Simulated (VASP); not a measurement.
CuO (Tenorite): optical spectrum with PBE

CuO (Tenorite):

```
CELL_PARAMETERS angstrom
2.34185 -1.71130 0.00000
2.34185 1.71130 0.00000
-0.85003 0.00000 5.05787
ATOMIC_POSITIONS crystal
Cu 0.50000 0.00000 0.50000
Cu 0.00000 0.50000 0.00000
O 0.41840 0.58160 0.75000
O 0.58160 0.41840 0.25000
```

```json
{"Program": "VASP 6.6.1", "Task": "optical spectrum", "Functional": "PBE", "Potentials or basis": "VASP PAW PBE potentials, release 64 (Cu, O)", "Cutoff": "520 eV", "k mesh": "10 × 10 × 5", "Occupations": "gaussian, width 0.02 eV", "Spin": "no spin polarisation", "Further INCAR settings": "ALGO = Normal; EDIFF = 1e-07; NBANDS = 65"}
```

```json
{
  "Pressure": "6.3 GPa",
  "Largest force": "0.218 eV/Å",
  "Band gap on the k mesh": "none (metal or under the smearing width)"
}
```

Forces in eV/Å, atoms in the order of the input:
```
Cu   0.000  0.000  0.000
Cu   0.000  0.000  0.000
O    0.000 -0.218  0.000
O    0.000  0.218  0.000
```

Stress tensor (GPa, compression positive):
```
 6.28  0.00 -1.35
 0.00  7.17  0.00
-1.35  0.00  5.58
```

Levels at points of the mesh, in eV from the Fermi level:
| k point | band 13 | band 14 | band 15 | band 16 | band 17 | band 18 | band 19 | band 20 | band 21 | band 22 |
| --- | --- | --- | --- | --- | --- | --- | --- | --- | --- | --- |
| (0.00, 0.00, 0.00) | -2.39 | -2.22 | -2.16 | -1.66 | 0.22 | 0.95 | 1.73 | 6.06 | 8.18 | 13.40 |
| (0.50, 0.00, 0.00) | -2.05 | -1.60 | -1.51 | -1.41 | 0.01 | 0.26 | 4.89 | 6.34 | 6.98 | 11.14 |
| (0.50, 0.50, 0.00) | -2.14 | -2.13 | -1.67 | -1.22 | -0.66 | 1.08 | 3.37 | 7.13 | 8.54 | 10.06 |

Dielectric function (mean over the directions given):
```csv
energy (eV),real part,imaginary part
0.29,31.58,62.77
0.97,-0.96,8.50
1.65,8.04,7.62
2.33,0.81,8.29
3.01,0.97,4.26
3.69,2.70,0.48
4.37,4.11,3.50
5.05,3.76,4.10
5.73,3.76,3.46
6.41,2.37,4.66
7.09,0.69,3.42
7.77,0.70,3.06
8.45,0.88,1.88
9.13,1.37,0.95
9.81,1.95,2.24
10.49,2.54,2.25
11.16,1.30,3.31
11.84,0.71,2.72
12.52,0.61,2.08
13.20,0.83,2.27
13.88,0.92,2.38
14.56,0.93,1.92
15.24,0.40,1.90
15.92,0.48,1.67
16.60,0.52,1.77
17.28,0.49,1.52
17.96,0.55,1.32
18.64,0.49,1.56
19.32,0.39,1.30
20.00,0.22,1.21
```

Run time: 2.1 min on 1 thread of Intel(R) Xeon(R) 6975P-C (Granite Rapids), on a shared host, peak memory 0.57 GiB.

Caveat: spectra need much finer meshes, so this one isn't converged; independent-particle spectra lack excitons; the intraband (Drude) part of a metal's response may be missing; the run has no spin polarisation; semilocal functionals often make such compounds metallic where correlation or magnetic order opens a gap, which also shifts bond lengths. With open d or f shells a metallic result of PBE can be an artefact of self-interaction; +U or a hybrid may open a gap.
